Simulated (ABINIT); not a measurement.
Input of an ABINIT 10.8.3 (patched build) run:

Contents of run.abi:

```
# Pseudopotentials
pp_dirpath "./"
pseudos "55_Cs_9_2.2_2.5_pbe_n_v1.0.psp8, 53_I_7_2.3_2.5_pbe_n_v1.0.psp8"

# Structure
acell 3*1.0 Angstrom
rprim
     0.0000000000     3.9050812520     3.9050812520
     3.9050812520     0.0000000000     3.9050812520
     3.9050812520     3.9050812520     0.0000000000
ntypat 2
znucl 55 53
natom 2
typat 1 2
xred
     0.0008890000    -0.0005660000    -0.0012310000
     0.5003950000     0.5010170000     0.5020610000
chkprim 0
chksymtnons 0
tolsym 1.0e-6

# Plane-wave basis
ecut 761.918815 eV

# k points
kptopt 1
ngkpt 4 4 4
nshiftk 1
shiftk 0.0 0.0 0.0

# Exchange and correlation
ixc 15

# Bands and occupations
nband 12
occopt 3
tsmear 0.00183747

# SCF cycle
nstep 100
tolvrs 1.0e-10

# Output
iomode 3
prtwf 0
prtden 0
prteig 0
prtebands 0
enunit 1
```

Potentials or basis: SPMS NC PBE v1.0.

Command:

```bash
$ abinit run.abi > log 2>&1
```

Problem. What does it give for the largest force?

Solution. 0.018 eV/Å.

Problem. Estimate the band gap on the k mesh.

Solution. 4.20 eV, direct.

Problem. Estimate the pressure.

Solution. 1.0 GPa.

Forces in eV/Å, atoms in the order of the input:
```
Cs   0.016  0.009  0.003
I   -0.016 -0.009 -0.003
```

Caveat: the potentials were made for another functional, which shifts forces and pressure; spin-orbit coupling is left out, which moves the levels of the heavy elements.

Time and hardware: the RPBE single point behind this (2 atoms in its input) took 69 s of wall time on one thread of Intel Xeon 6975P-C (Granite Rapids). The host was shared with other jobs, which can slow a run.
